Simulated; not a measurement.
## Structure relaxation of HgI2

The calculation used DFT PBE, scalar-relativistic, plane waves, PAW. Cutoff 420 eV, Γ-centred k mesh, Gaussian smearing, no spin polarisation in the final step.

The start is a database structure of HgI2, space group Cmc2_1 (No. 36).

```
CELL_PARAMETERS angstrom
2.36680 -3.70415 0.00000
2.36680 3.70415 0.00000
0.00000 0.00000 13.94300
ATOMIC_POSITIONS crystal
Hg 0.34140 0.65860 0.99610
Hg 0.65860 0.34140 0.49610
I 0.08940 0.91060 0.86320
I 0.91060 0.08940 0.36320
I 0.59310 0.40690 0.12890
I 0.40690 0.59310 0.62890
```

Steps on the 8×8×2 mesh (6 atoms). 7 of 13 steps are shown, and the free energy counts from the last. Trial steps that were taken back and renewals of the plane-wave basis can be among the rows.

```tsv
step	ΔF (meV/atom)	V (Å³/atom)	P (GPa)	largest force component (eV/Å)
1	23.4	40.75	1.74	0.237
2	5.2	45.80	-0.22	0.154
3	2.9	46.85	-0.03	0.042
4	2.1	47.88	0.05	0.013
5	1.6	48.27	-0.01	0.016
8	0.4	48.56	0.02	0.006
13	0.0	49.63	-0.01	0.000
```

A final relaxation ran on a 6×6×2 mesh. The relaxed crystal, Cmc2_1 (No. 36):

```
Hg I
1.0
     2.70708   -3.77909    0.00000
     2.70708    3.77909    0.00000
     0.00000    0.00000   14.55403
Hg I
2 4
Direct
  0.65002 0.34998 0.00428
  0.34998 0.65002 0.50428
  0.90429 0.09571 0.12927
  0.09571 0.90429 0.62927
  0.39820 0.60180 0.87826
  0.60180 0.39820 0.37826
```

```yaml
Volume_per_atom: 49.6 Å³
Density: 5.1 g/cm³
Energy_over_the_elements: -0.305 eV/atom
Gap_on_the_6×6×2_mesh: 2.41 eV
```

Formation energies are uncorrected and refer to the elements' standard structures at the same level.

The final run used a 6×6×2 mesh on its 6-atom cell and 0.02 eV smearing. No dispersion correction is applied, so the spacing between layers, chains or molecules is poorly fixed, and with it the volume and density. Spin–orbit coupling is left out.

Symmetry constrained the relaxation, so the result can be a saddle point.

Cost: 3 runs of about 32 core-minutes in all, on Arm Neoverse N1 (shared hosts).